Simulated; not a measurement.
All numbers below come from DFT PBE, scalar-relativistic, plane waves, PAW. All cells share a 420 eV cutoff and Γ-centred k meshes spaced at most about 0.3 Å⁻¹ (2π included). No spin polarisation.

Temperature and zero-point effects are left out.

Compare these two cells of NaCl, each relaxed at this level.

A.

```yaml
crystal:
  lattice:
    - [-1.85083, 1.85083, 6.82580]
    - [1.85083, -1.85083, 6.82580]
    - [1.85083, 1.85083, -6.82580]
  atoms:
    - { symbol: Na, position: [0.04330, 0.04330, 0.00000] }
    - { symbol: Na, position: [0.79330, 0.29330, 0.50000] }
    - { symbol: Cl, position: [0.45670, 0.45670, 0.00000] }
    - { symbol: Cl, position: [0.20670, 0.70670, 0.50000] }
```

B.

```yaml
crystal:
  lattice:
    - [4.77898, 0.00000, 0.00000]
    - [-2.38949, 4.13871, 0.00000]
    - [0.00000, 0.00000, 5.65703]
  atoms:
    - { symbol: Na, position: [0.66667, 0.33333, 0.75000] }
    - { symbol: Na, position: [0.33333, 0.66667, 0.25000] }
    - { symbol: Cl, position: [0.66667, 0.33333, 0.25000] }
    - { symbol: Cl, position: [0.33333, 0.66667, 0.75000] }
```

Question: Which is lower in energy, and by how much?

Answer: B is lower, by 51 meV/atom. A has space group I4_1md (No. 109), 23.4 Å³/atom and a gap of 4.43 eV on its mesh; B has space group P6_3/mmc (No. 194), 28.0 Å³/atom and a gap of 4.74 eV. Counting Cl atoms around Na (those within 1.25 times the shortest such distance or 1.15 times the sum of covalent radii), A has Na 6 and B has Na 5. The lower one is the more open, so pressure narrows the difference. Both come from invented guesses. Shaken at random and relaxed again, A came back. Shaken at random and relaxed again, B came back. The lowest form computed isn't among them: it has the rock salt type, space group Fm-3m (No. 225), 23.1 Å³/atom, is reached from a measured cell (COD) and lies 31 meV/atom below the best shown. Checks on A: no imaginary mode at Γ (other wave vectors untested). Checks on B: no imaginary mode on a 2×2×1 q mesh.

Kohn–Sham gaps at this level usually fall short of measured ones. Some structure types and database cells were kept out of the candidates from the start, so a known form may be missing.
